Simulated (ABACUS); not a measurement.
Runs of ABACUS 3.10.1 on SnPt. Symmetry: P6_3/mmc, No. 194, hexagonal system. The conventional cell has a = 4.101 Å, b = 4.101 Å, c = 5.441 Å, α = 90.00°, β = 90.00°, γ = 120.00°. Pt (site symmetry -3m) is surrounded by 2 Pt at 2.72 Å and 6 Sn at 2.73 Å. Around Sn (site symmetry -6m2) lie 6 Pt at 2.73 Å. 

```tsv
potentials or basis	cutoff (eV)	radial cutoff of the potentials (pseudo_rcut)	gap on the mesh (eV)	pressure (GPa)
PseudoDojo NC SR 0.4.1 PBE standard, plane waves	1143	7 bohr	none	8.0
GBRV ultrasoft 1.5 PBE, plane waves	544	10 bohr	none	7.0
SG15 ONCV 1.2 PBE, plane waves	1143	7 bohr	none	7.9
SPMS ONCV 1.0 PBE, plane waves	1143	7 bohr	none	7.9
PseudoDojo NC SR 0.5 PBE stringent, plane waves	1401	7 bohr	none	7.7
unnamed-code NC PBE, plane waves	1143	7 bohr	none	(a)
```

Alike in all rows: task single point; level PBE; no spin polarisation; cell as given; k mesh 6 × 6 × 4; smearing fermi-dirac 0.05 eV.

Task: Fill in the values left out.

Result: (a) 7.8.

Caveats: there are fewer bands than atomic start orbitals, so a level may be missed at k points of high symmetry (some runs).

A k mesh can miss the band edges, and the runs leave out spin-orbit coupling on Pt, Sn.

A gap of «none» marks a metal or a gap under the smearing width.

The runs don't all hold the same shells in valence.

Timing: 6 timed runs behind this (PBE single point; inputs of 4 atoms) took 52 s to 2.1 min of wall time each (median 70 s), on 4 MPI ranks of Intel Xeon Platinum 8259CL (Skylake/Cascade Lake). Launch command: `OMP_NUM_THREADS=1 mpirun -np 4 abacus > log`. The hosts were shared with other jobs, which can slow a run.
